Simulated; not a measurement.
## TiAu under changes of volume

One of the cells (17.228 Å³/atom); the others are scaled copies at fixed shape and fractional positions:

```
Au Ti
1.0
     3.25400    0.00000    0.00000
     0.00000    3.25400    0.00000
     0.00000    0.00000    3.25400
Au Ti
1 1
Cartesian
  0.0000 0.0000 0.0000
  1.6270 1.6270 1.6270
```

Measurements of this composition are mostly on another form, of space group No. 51.

| Item | Value |
| --- | --- |
| Program | unnamed code |
| Functional | HSE06 |
| Potentials or basis | built-in PAW |
| Cutoff | 420 eV (not typed: the program's choice for these potentials) |
| k mesh | 6 × 6 × 6 |
| Occupations | fermi-dirac, width 0.05 eV |
| Spin | no spin polarisation |

```tsv
volume (Å³/atom)	energy over the lowest point (meV/atom)	pressure (GPa)
16.194	?	?
16.538	6.00	4.7
16.883	0.00	1.1
17.228	1.29	-2.0
17.572	8.98	-4.9
17.917	22.45	-7.4
18.261	40.99	-9.6
```

Problem. What does the run at 16.194 Å³/atom give?

Solution. Energy over the lowest point 20.13 meV/atom; pressure 8.7 GPa.

Worked out: A Birch-Murnaghan fit of order 3 (a polynomial in V^(-2/3)) to the other rows has its minimum at 16.99 Å³/atom with B0 = V·E''(V) = 160 GPa and B' = 4.7. It gives 20.09 meV/atom at 16.194 Å³/atom, against the run's 20.13, and -dE/dV = 8.6 GPa, against 8.7.

Energies are extrapolated to zero smearing.

Caveats: the PAW data sets come from PBE, with cores solved anew for the run's functional, which leaves a small shift of forces and pressure; the thresholds are loose for stress.

Timing: 7 timed runs behind this (HSE06 single point; inputs of 2 atoms) took 16 to 24 s of wall time each (median 20 s), on one NVIDIA H100 GPU, with 2 threads of AMD EPYC 7R13 (Zen 3). The hosts were shared with other jobs. The program was a development build.
